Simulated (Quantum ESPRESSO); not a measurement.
Crystal: NbC (Niobocarbide).

```
Nb C
1.0
     0.00000    2.23455    2.23455
     2.23455    0.00000    2.23455
     2.23455    2.23455    0.00000
Nb C
1 1
Direct
  0.00000 0.00000 0.00000
  0.50000 0.50000 0.50000
```

Base run:

* Program: Quantum ESPRESSO 7.5
* Functional: PBEsol
* Potentials or basis: SG15 PBE 1.2
* Cutoff: 1197 eV
* Density cutoff: 4789 eV
* k mesh: 10 × 10 × 10
* Occupations: fermi-dirac, width 0.05 eV
* Spin: no spin polarisation

Its results: band gap on the k mesh none (metal or under the smearing width); pressure -3.0 GPa.

Task: The run is repeated on the same cell with these changes: functional from PBEsol to RPBE. What comes out?

Result: Band gap on the k mesh none (metal or under the smearing width); pressure 5.9 GPa.

RPBE binds less tightly than PBEsol, so the same cell stands under more pressure.

Caveats: the potentials were made for another functional, which shifts forces and pressure.

Wall times with 2 atoms in the input: PBEsol band structure, 37 s; RPBE band structure, 40 s. They ran on one thread of Arm Neoverse V2. Each time covers all that its run computed. The hosts were shared, so the times are rough.
